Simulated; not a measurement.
Runs of the program on Li. The structure is cubic, space group Im-3m (No. 229). The conventional cell has a = 3.509 Å, b = 3.509 Å, c = 3.509 Å, α = 90.00°, β = 90.00°, γ = 90.00°. Li (site symmetry m-3m) has 8 Li at 3.04 Å as nearest neighbours.

```tsv
task	level	cell	k mesh	cutoff (eV)	smearing	phonon path	gap on the mesh (eV)	pressure (GPa)	relaxed volume (Å³/atom)
single point	PBE	as given	11 × 11 × 11	67	gaussian 0.011 eV	-	none	-0.8	-
single point	PBE	as given	11 × 11 × 11	67	gaussian 0.018 eV	-	none	-0.8	-
relaxation of cell and atoms	PBE+D3(BJ)	relaxed	11 × 11 × 11	-	fermi-dirac 0.05 eV	-	-	0.0	(a)
band structure	LDA	as given	11 × 11 × 11	68	fermi-dirac 0.05 eV	-	-	-1.6	-
single point	PBE	as given	11 × 11 × 11	67	gaussian 0.019 eV	-	none	-0.8	-
relaxation of cell and atoms	BLYP+D3(BJ)	relaxed	11 × 11 × 11	-	fermi-dirac 0.05 eV	-	-	0.0	15.73
band structure	PBEsol	as given	11 × 11 × 11	67	fermi-dirac 0.05 eV	-	-	-0.8	-
```

Alike in all rows: potentials or basis all-electron LAPW, scalar-relativistic; no spin polarisation; basis error allowed 0.001 eV/atom.

Task: Fill in the values left out.

Result: (a) 18.38.

Caveats: the volume moved by -15 % from the deposited cell, more than functionals usually miss (some runs); the volume moved by over 15 % (some runs); the volume moved by -27 % from the deposited cell, more than functionals usually miss (some runs).

A k mesh can miss the band edges.

A gap of «none» marks a metal or a gap under the smearing width.

Not every run made on this cell is shown here.

Wall-clock times: PBE single point (3 runs), 0.75 to 5.5 s each; LDA band structure, 0.82 s; PBE+D3(BJ) cell relaxation, 1.6 s; BLYP+D3(BJ) cell relaxation, 2.6 s; PBEsol band structure, 5.3 s. They ran on one thread of various Arm Neoverse and Intel Xeon processors. The times give a sense of scale, and aren't a controlled comparison. The hosts were shared, and the program was a development build.
